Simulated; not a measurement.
# SnS (Fm-3m) in the unnamed code: further runs

The runs below take SnS through band structure, single point, equation of state, with HSE06.

All numbers are computed with the unnamed code; they aren't measurements. Logs are shortened: lines on timing, memory, paths and dates and some standing lists are left out, and cuts for length are marked.

**1. The structure**

It takes space group Fm-3m (No. 225, cubic). The conventional cell has a = 5.800 Å, b = 5.800 Å, c = 5.800 Å, α = 90.00°, β = 90.00°, γ = 90.00°. Sn (site symmetry m-3m) is surrounded by 6 S at 2.90 Å. S (site symmetry m-3m) is surrounded by 6 Sn at 2.90 Å.

Measurements of this composition are mostly on another form, of space group No. 62.

**2. Band structure, HSE06**

Input file input:

```
crystal:
  lattice:
    - [0.0, 2.9, 2.9]
    - [2.9, 0.0, 2.9]
    - [2.9, 2.9, 0.0]
  atoms:
    - { symbol: Sn, position: [0.5, 0.5, 0.5] }
    - { symbol: S, position: [0.0, 0.0, 0.0] }
hamiltonian:
  xc: hse06
  pseudopotentials: { kind: paw }
kpoints:
  mp_grid: { grid: [6, 6, 6] }
  band_path:
    path:
      - [[0.0, 0.0, 0.0], [0.5, 0.0, 0.5], [0.5, 0.25, 0.75], [0.375, 0.375, 0.75], [0.0, 0.0, 0.0], [0.5, 0.5, 0.5], [0.625, 0.25, 0.625], [0.5, 0.25, 0.75], [0.5, 0.5, 0.5], [0.375, 0.375, 0.75]]
      - [[0.625, 0.25, 0.625], [0.5, 0.0, 0.5]]
    npoints: 4
scf:
  occupations: { method: fermi_dirac, width: 0.05 }
  n_extra_bands: 6
output:
  forces: true
  stress: true
  eigenvalues: true
  fatbands: false
```

Potentials or basis: unnamed-code PAW.

Output:

```text
Warning: output.stress: scf.convergence.dr2_threshold = 1e-7 eV (the SCF's general default) is looser than the 2e-10 eV advised for a printed stress (1e-10 eV for each atom of the cell: 2). What an SCF threshold leaves in a stress goes as its square root, and in the free energy as the threshold itself, and one threshold admits the most on a small cell: of the crystals measured, under no hybrid functional and no lock of the moments, on runs that ended without the residual-converged pass, on stresses that held no estimate of that error, the worst erred by over 100 MPa in a component at 1e-7 eV an atom and by under 5 at 1e-10. Set scf.convergence.dr2_threshold to 2e-10 eV or tighter. The threshold is an SCF's pass mark: one that does not reach it within its budget of iterations ends unconverged, or closes short of it on a stop that the run arms, and scf.convergence.dr2_threshold's page says what that costs each kind of run
Warning: output.stress: scf.exx.energy_threshold = 1e-6 eV is looser than the 2e-8 eV advised for a stress under a hybrid functional (1e-8 eV for each atom of the cell: 2). Every SCF of the exchange loop can meet its threshold on dr2 while the loop round them stops early: no threshold on dr2 bounds what that leaves in the stress. Set scf.exx.energy_threshold to 2e-8 eV or tighter. The threshold is the loop's pass mark: a loop that does not reach it within its budget of cycles ends unconverged, and scf.exx.energy_threshold's page has the law
scf.n_extra_bands = 6 over 10 filled bands (N_el = 20.0): the run solves 16 bands
GPUs: using 1 of 1 available (devices: 1).
Engine: dft, x86_64-unknown-linux-gnu
Pseudopotentials: kind: paw
Pseudopotential: Sn, paw, valence charge 14, recommended cutoff 420 eV (normal), Sn.paw
Pseudopotential: S, paw, valence charge 6, recommended cutoff 420 eV (normal), S.paw
Functional definition: HSE06
  parameter a = 0.25
  parameter omega = 0.11/bohr
  exchange = pbe_x - a*pbe_x_sr(omega) + a*exact_x_sr(omega)
  correlation = pbe_c
device memory: the entry about to start is reckoned to put 0.5 GiB on a device that reports 61.4 GiB free (of which the cap on the GPU budget leaves the run 18.0 GiB)
GPU FFT provider: cuFFT
GPU libraries: cuBLAS 13.8.2, cuFFT 12.4.0, cuSOLVER 12.3.4
Crystal: 2 atoms, lattice volume = 48.778 Å³
Basis set: ecut = 420 eV, 941 PW (Γ), exchange–correlation on 60×60×60 points (8 copies of the dense FFT grid, shifted against one another)
Bands: 16, of which v1, the nominal top of the filled ones, is band 10 counted from 1 (9 counted from 0)
Symmetry: 48 space group operations
Space group: Fm-3m (ITA 225), of the structure as read, at distance tolerance 3.7e-5 Å
k-points: 16 of 216
Non-local potential: Sn, projectors of the file, l = 0: 2, l = 1: 2, l = 2: 2, l = 3: 2
Non-local potential: S, projectors of the file, l = 0: 2, l = 1: 2, l = 2: 2
PAW form: soft (Blöchl's): semilocal exchange-correlation on the pseudo side does not see the compensation charge
PAW frozen core: Sn, regenerated for the run's functional, and the local potential with it (the file was generated under x = pbe(κ = 0.804, μ = 0.2195149727645171), c = pbe(β = 0.06672455060314922))
PAW frozen core: S, regenerated for the run's functional, and the local potential with it (the file was generated under x = pbe(κ = 0.804, μ = 0.2195149727645171), c = pbe(β = 0.06672455060314922))
PAW one-centre angular grid: Sn, 590 points (default); XC on 64 Gauss nodes
PAW one-centre angular grid: S, 110 points (default); XC on 64 Gauss nodes
Initial density: superposition of atomic densities (neutral atoms: chi_scale 0, normalization atom), corrected by the library's trained network
Initial wavefunctions: pseudopotential atomic-orbital guess
GPU buffer pool allocated for 27000 grid points (all kernels)
GPU transforms: local potential and band sums: pruned to the plane-wave sphere, on 27×27×27
Functional: x = pbe(κ = 0.804, μ = 0.2195149727645171), c = pbe(β = 0.06672455060314922), warm-up for x = pbe(κ = 0.804, μ = 0.2195149727645171) + 0.25 (exact − pbe) at short range (hse, ω = 0.20786987370883472 Å⁻¹), c = pbe(β = 0.06672455060314922); HSE06 as pw.x's `hse` composes it (authors' and Libxc's form: `xc: wpbeh`)
SCF iter   1: F=—  HF=-6927.111257 eV  |F-HF|=—  |Δ(HF+E_count)|=         —  Δρ=1.33e-3  dr2=1.12e-3  ethr=1.77e-3  ⟨swp⟩=12.6  Hψ=1325  notcnv=0
preconditioner: auto → none  [insulator: Δε(μ)=0.639 eV  Ē_g=19.474 eV  σ=0.050 eV  W_gap=1.00  n_scr=14 (ndim 8)  ℏωp=23.8 eV  f_vac=0.000  D(μ)=0.00/eV (n_scr^D=0)]
SCF iter   2: F=—  HF=-6927.111426 eV  |F-HF|=—  |Δ(HF+E_count)|=   1.70e-4  Δρ=5.29e-4  dr2=1.70e-4  ethr=5.59e-6  ⟨swp⟩=5.4  Hψ=771  notcnv=0  defer=8
iter 3 solved again at ethr=4.96e-9 eV; its pass at ethr=8.50e-7 eV (dr2=9.91e-7 eV) is discarded
SCF iter   3: F=-6927.111428 eV  HF=-6927.111426 eV  |F-HF|=1.42e-6  |Δ(HF+E_count)|=   1.66e-7  Δρ=6.06e-5  dr2=9.09e-7  ethr=4.96e-9  ⟨swp⟩=4.9  Hψ=1261  notcnv=0  defer=1
SCF 1 stopped early in 3 iterations: F = -6927.111428 eV  dr2 = 9.09e-7
device memory: the entry about to start is reckoned to put 1.1 GiB on a device that reports 59.7 GiB free (of which the cap on the GPU budget leaves the run 18.0 GiB)
GPU FFT provider: cuFFT
GPU libraries: cuBLAS 13.8.2, cuFFT 12.4.0, cuSOLVER 12.3.4
Initial density: handed on by an earlier stage of this run
Initial wavefunctions: those handed on with the density
GPU buffer pool allocated for 27000 grid points (all kernels)
GPU transforms: local potential and band sums: pruned to the plane-wave sphere, on 27×27×27
Functional: x = pbe(κ = 0.804, μ = 0.2195149727645171) + 0.25 (exact − pbe) at short range (hse, ω = 0.20786987370883472 Å⁻¹), c = pbe(β = 0.06672455060314922); HSE06 as pw.x's `hse` composes it (authors' and Libxc's form: `xc: wpbeh`)
Exchange kernel: α = 0.2500, screened, ω = 0.2079 Å⁻¹, Wigner–Seitz truncation, v(0) = 1046.7269 eV·Å³, q-mesh 6×6×6, nearest image of the exchange supercell L = 24.61 Å, pair-density grid 15×15×15, without the augmentation charges, whose exchange is taken in its separable form by FFT convolution over the k-point mesh (sized by the pseudopotential files, 24×24×24 at the most), smooth part of the exact exchange by density-matrix convolution in up to 3.03 GiB of GPU memory as planned if the GPU has room (build and FFT work areas not counted)
Frozen-core exchange: fock
SCF iter   1: F=—  HF=-6931.587808 eV  |F-HF|=—  |Δ(HF+E_count)|=         —  Δρ=4.76e-3  dr2=9.69e-3  ethr=4.54e-8  ⟨swp⟩=10.1  Hψ=1572  notcnv=0
preconditioner: auto → none  [insulator: Δε(μ)=0.464 eV  Ē_g=12.948 eV  σ=0.050 eV  W_gap=0.98  n_scr=14 (ndim 8)  ℏωp=16.8 eV  f_vac=0.000  D(μ)=0.01/eV (n_scr^D=0)]
SCF iter   2: F=—  HF=-6931.584350 eV  |F-HF|=—  |Δ(HF+E_count)|=   3.46e-3  Δρ=1.83e-3  dr2=1.64e-3  ethr=4.54e-8  ⟨swp⟩=4.9  Hψ=1024  notcnv=0
SCF iter   3: F=—  HF=-6931.588363 eV  |F-HF|=—  |Δ(HF+E_count)|=   4.01e-3  Δρ=1.02e-3  dr2=7.78e-4  ethr=4.54e-8  ⟨swp⟩=4.9  Hψ=966  notcnv=0
SCF iter   4: F=—  HF=-6931.588104 eV  |F-HF|=—  |Δ(HF+E_count)|=   2.59e-4  Δρ=1.00e-4  dr2=1.59e-5  ethr=4.54e-8  ⟨swp⟩=5.0  Hψ=698  notcnv=0
SCF iter   5: F=—  HF=-6931.588160 eV  |F-HF|=—  |Δ(HF+E_count)|=   5.62e-5  Δρ=1.17e-4  dr2=1.41e-5  ethr=2.29e-8  ⟨swp⟩=4.2  Hψ=608  notcnv=0
SCF iter   6: F=-6931.588156 eV  HF=-6931.588156 eV  |F-HF|=4.84e-8  |Δ(HF+E_count)|=   3.78e-6  Δρ=2.30e-5  dr2=1.18e-6  ethr=2.29e-8  ⟨swp⟩=3.3  Hψ=496  notcnv=0
SCF 2 stopped early in 6 iterations: F = -6931.588156 eV  dr2 = 1.18e-6
hybrid outer 1: dexx = +4.574e-3 eV, tail = 3.61e-5 eV
GPU FFT provider: cuFFT
GPU libraries: cuBLAS 13.8.2, cuFFT 12.4.0, cuSOLVER 12.3.4
GPU buffer pool allocated for 27000 grid points (all kernels)
GPU transforms: local potential and band sums: pruned to the plane-wave sphere, on 27×27×27
Exchange kernel: α = 0.2500, screened, ω = 0.2079 Å⁻¹, Wigner–Seitz truncation, v(0) = 1046.7269 eV·Å³, q-mesh 6×6×6, nearest image of the exchange supercell L = 24.61 Å, pair-density grid 15×15×15, without the augmentation charges, whose exchange is taken in its separable form by FFT convolution over the k-point mesh (sized by the pseudopotential files, 24×24×24 at the most), smooth part of the exact exchange by density-matrix convolution in up to 3.03 GiB of GPU memory as planned if the GPU has room (build and FFT work areas not counted)
Frozen-core exchange: fock
SCF iter   1: F=—  HF=-6931.587944 eV  |F-HF|=—  |Δ(HF+E_count)|=         —  Δρ=2.73e-5  dr2=2.81e-7  ethr=9.03e-7  ⟨swp⟩=4.3  Hψ=632  notcnv=0
preconditioner: auto → none  [insulator: Δε(μ)=0.444 eV  Ē_g=12.937 eV  σ=0.050 eV  W_gap=0.98  n_scr=14 (ndim 8)  ℏωp=16.8 eV  f_vac=0.000  D(μ)=0.02/eV (n_scr^D=0)]
SCF iter   2: F=—  HF=-6931.587945 eV  |F-HF|=—  |Δ(HF+E_count)|=   4.22e-7  Δρ=1.21e-5  dr2=3.09e-8  ethr=1.05e-9  ⟨swp⟩=4.4  Hψ=720  notcnv=0
SCF iter   3: F=-6931.587945 eV  HF=-6931.587945 eV  |F-HF|=1.39e-9  |Δ(HF+E_count)|=   3.05e-9  Δρ=5.89e-6  dr2=5.81e-9  ethr=1.52e-10  ⟨swp⟩=3.1  Hψ=496  notcnv=0  defer=2
SCF 3 converged in 3 iterations: F = -6931.587945 eV  dr2 = 5.81e-9
  Residual-converged pass: ⟨swp⟩=3.1  Hψ=563  notcnv=0  max |occ|·‖R‖ = 2.1e-6 eV (tolerance 2.4e-6 eV)  dr2=5.82e-9  dr2_onsite=2.83e-9  max |Δocc| = 4.9e-12
hybrid outer 2: dexx = +2.151e-7 eV, tail = 2.08e-8 eV, Δε = 3.90e-3 eV (about 1.83e-4 eV left of the loop's levels)
device memory: the entry about to start is reckoned to put 0.4 GiB on a device that reports 70.1 GiB free (of which the cap on the GPU budget leaves the run 18.0 GiB)
NSCF: frozen V_eff on 42 k-points, pencils in batches of 32, up to order 72
hybrid SCF converged: 2 outer / 9 inner (+3 warm-up), last move |dexx| = 2.15e-7 eV, tail = 2.08e-8 eV
Stability not checked: this state was not tested for a lower state beside it, because the functional holds exact exchange (a hybrid, or Hartree-Fock), whose exchange loop this test does not read (fock_operator; see scf.lower_state_search)
Free energy (F): -6931.587945 eV
Frozen-core exchange: fock
Harris-Foulkes:  -6931.587945 eV  (|F-HF|=1.39e-9)
Internal energy: -6931.587710 eV  (E = F + TS)
E sigma→0 (E₀):  -6931.587827 eV
Entropy (-TS):   -0.000235 eV (-0.117 meV/atom)
Fermi energy:    9.022503 eV
--- Per-component energies (eV) ---
  E_band       = -134.586985
  E_kinetic    = 289.950529
  E_local      = -1054.230708  (includes V_loc(G=0)·N_el)
  E_nonlocal   = -5.475585
  E_hartree    = 603.439374
  E_xc         = -379.123037
  E_vxc        = -147.595213  (∫ρ·V_xc dr)
  E_exx        = -47.245857  (= α·E_x^exact, valence–valence)
  E_paw        = -4791.400106  (= ΣΔE_a)
  E_vpaw       = -329.623810  (= ΣTr[D̂ρ^β])
  E_aug_tail   = 0.000001  (compensation charges beyond the density's cutoff)
  E_ewald      = -1547.667846
  E_core_change = 0.165524  (= ΣΔE_core)
  E_smearing   = -0.000235  (= −TS)
  E_closure    = 0.000000  (closes the sum)
  Σ components = -6931.587945   (vs F -6931.587945, Δ=0.00e0)
--- Forces (eV/Å), atoms counted from 1 ---
  atom   1  Sn    -0.00000000    -0.00000000     0.00000000
  atom   2  S      0.00000000     0.00000000    -0.00000000
  max |Σ_I F_I| component: 7.23e-31 eV/Å
--- Stress (GPa, compression-positive) ---
       -0.228356       0.000000      -0.000000
        0.000000      -0.228356      -0.000000
       -0.000000       0.000000      -0.228356
  P = ⅓ Tr σ = -0.2284 GPa (-2.284 kbar)
--- Band table (eV; the first three rows and the last of 16) ---
  k-point 0: bands = ["-15.4291", "-15.4291", "-15.4259", "-15.4259", "-15.4259", "-7.2254", "3.2799", "5.4146", "5.4146", "5.4146", "14.0748", "14.0748", "14.0748", "15.0317", "15.0317", "15.0317"]
  k-point 1: bands = ["-15.4320", "-15.4320", "-15.4251", "-15.4214", "-15.4214", "-6.9855", "1.8948", "5.4510", "5.4510", "6.5914", "12.2902", "12.5878", "12.5878", "15.2771", "15.7519", "15.7519"]
  k-point 2: bands = ["-15.4386", "-15.4386", "-15.4237", "-15.4118", "-15.4118", "-6.4001", "0.0830", "5.5596", "5.5596", "7.9272", "10.3802", "10.9669", "10.9669", "16.1213", "17.4749", "17.4749"]
  k-point 15: bands = ["-15.4637", "-15.4273", "-15.4252", "-15.4091", "-15.3997", "-5.6145", "0.9927", "2.2442", "3.2485", "6.2432", "11.8354", "12.8301", "14.2237", "15.7256", "18.6238", "20.6834"]
```

Wall time 47 s (1 × NVIDIA H100 80GB HBM3 with 2 threads of AMD EPYC 7R13 (Zen 3), shared host); peak memory 2 GiB.

Results:

```yaml
Free_energy: -6931.5879 eV
Pressure: -0.2 GPa
Band_gap_on_the_k_mesh: 0.44 eV, direct
Band_gap_along_the_path: 0.44 eV, direct
```

Levels at the corners of the path, in eV from the valence-band top:
```csv
point,band 6,band 7,band 8,band 9,band 10,band 11,band 12,band 13,band 14,band 15
Γ,-16.03,-5.52,-3.39,-3.39,-3.39,5.27,5.27,5.27,6.23,6.23
X,-14.44,-6.97,-6.71,-4.90,-4.90,3.11,5.98,5.98,6.06,10.81
W,-14.41,-8.03,-6.09,-6.09,-1.59,1.90,4.77,4.77,8.16,8.16
K,-14.45,-8.20,-6.50,-4.38,-3.19,3.31,4.01,5.38,5.96,10.54
Γ,-16.03,-5.52,-3.39,-3.39,-3.39,5.27,5.27,5.27,6.23,6.23
L,-14.82,-9.55,-3.16,-3.16,0.00,0.44,1.54,1.54,8.73,10.60
U,-14.45,-8.20,-6.50,-4.38,-3.19,3.31,4.01,5.38,5.96,10.54
W,-14.41,-8.03,-6.09,-6.09,-1.59,1.90,4.77,4.77,8.16,8.16
L,-14.82,-9.55,-3.16,-3.16,0.00,0.44,1.54,1.54,8.73,10.60
K,-14.45,-8.20,-6.50,-4.38,-3.19,3.31,4.01,5.38,5.96,10.54
U,-14.45,-8.20,-6.50,-4.38,-3.19,3.31,4.01,5.38,5.96,10.54
X,-14.44,-6.97,-6.71,-4.90,-4.90,3.11,5.98,5.98,6.06,10.81
```

Caveat: spin-orbit coupling is left out, which moves the levels of the heavy elements; the PAW data sets come from PBE, with cores solved anew for the run's functional, which leaves a small shift of forces and pressure; the thresholds are loose for stress.

(Continued in part 2 of 2.)
